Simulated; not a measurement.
**ZrO2: rigid cleavage**

Computed with DFT r2SCAN, scalar-relativistic, plane waves, PAW. Cutoff 500 eV, Γ-centred 7×7×3 k-points, Gaussian smearing of 0.05 eV. No spin polarisation. Energies are free energies at this smearing, counted from the undisturbed cell; pressure is positive in compression.

Reference structure (relaxed at this level; this fluorite-type form isn't the usual structure):

```
Zr O
1.0
     2.54472   -2.54472    0.00000
     2.54472    0.00000   -2.54472
     5.08944    5.08944    5.08944
Zr O
3 6
Direct
  0.00000 0.00000 0.83335
  0.33333 0.33333 0.50002
  0.66667 0.66667 0.16668
  0.66667 0.66667 0.41668
  0.00000 0.00000 0.08335
  0.33333 0.33333 0.75002
  0.66667 0.66667 0.91668
  0.00000 0.00000 0.58335
  0.33333 0.33333 0.25002
```

The cut lies on the cell's a–b face, a (1 1 1) plane (indices in the standard cell, whose axes needn't be the Cartesian ones shown) of area 11.22 Å², between layers 1.47 Å apart. Vector c is lengthened by d along the normal with the atoms' Cartesian places fixed: one unrelaxed cut a cell.

```tsv
d (Å)	energy (J/m²)
-0.30	1.27
-0.15	0.24
0.00	0.00
0.25	0.31
0.50	0.82
0.75	1.25
1.00	1.56
1.50	1.92
2.00	2.09
3.00	2.20
4.50	2.22
6.00	2.22
```

(1) Predict the traction dE/dd (GPa) at each point.

Results:

(1)
```tsv
d (Å)	traction dE/dd (GPa)
-0.30	-110.3
-0.15	-36.0
0.00	0.0
0.25	19.6
0.50	19.5
0.75	14.8
1.00	10.3
1.50	4.8
2.00	2.2
3.00	0.4
4.50	0.0
6.00	0.0
```

Cost: 12 runs of about 3 core-minutes in all, on Oxide Virtual Turin-like Processor (Zen 5) (shared hosts).